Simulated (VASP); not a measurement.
Write the native input for VASP 6.6.1 that does the following.

```
Task                   : single point
Functional             : PBE
Potentials or basis    : VASP PAW PBE potentials, release 64 (Ta_pv, Ru_pv)
Cutoff                 : 520 eV
k mesh                 : 14 × 14 × 14
Occupations            : gaussian, width 0.15 eV
Spin                   : no spin polarisation
Dipole correction      : no
Further INCAR settings : ALGO = Fast; EDIFF = 1e-07; NBANDS = 20
```

The structure of TaRu lies in POSCAR:

```
TaRu
1.0
    3.1736664295      0.0000000000     -0.1745516536
    0.0000000000      3.1736664295      0.0000000000
   -0.1745516536      0.0000000000      3.1736664295
Ta Ru
1 1
Direct
    0.5000000000      0.5000000000      0.5000000000
    0.0000000000      0.0000000000      0.0000000000
```

The cell isn't the ideal one: engineering shear strain xz -0.1100, engineering shear strain yz +0.0000.

The input as run:

INCAR

```
PREC = Accurate
ENCUT = 520
EDIFF = 1E-7
ISMEAR = 0
SIGMA = 0.15
LREAL = F
LASPH = T
NELM = 80
ALGO = Fast
ISIF = 2
LWAVE = F
LCHARG = F
GGA = PE
NBANDS = 20
```

KPOINTS

```
Automatic mesh
0
Gamma
  14 14 14
```

Potentials or basis: VASP PAW PBE potentials, release 64 (Ta_pv, Ru_pv).

The run is started by

```sh
$ cat potpaw_PBE.64/Ta_pv/POTCAR potpaw_PBE.64/Ru_pv/POTCAR > POTCAR
$ mpirun -np 1 vasp_std > vasp.out
```

Results of the run:

* Pressure: 2.6 GPa
* Band gap on the k mesh: none (metal or under the smearing width)

Run time: 69 s on 1 thread of Intel(R) Xeon(R) 6975P-C (Granite Rapids), with other jobs on the host, peak memory 0.37 GiB.
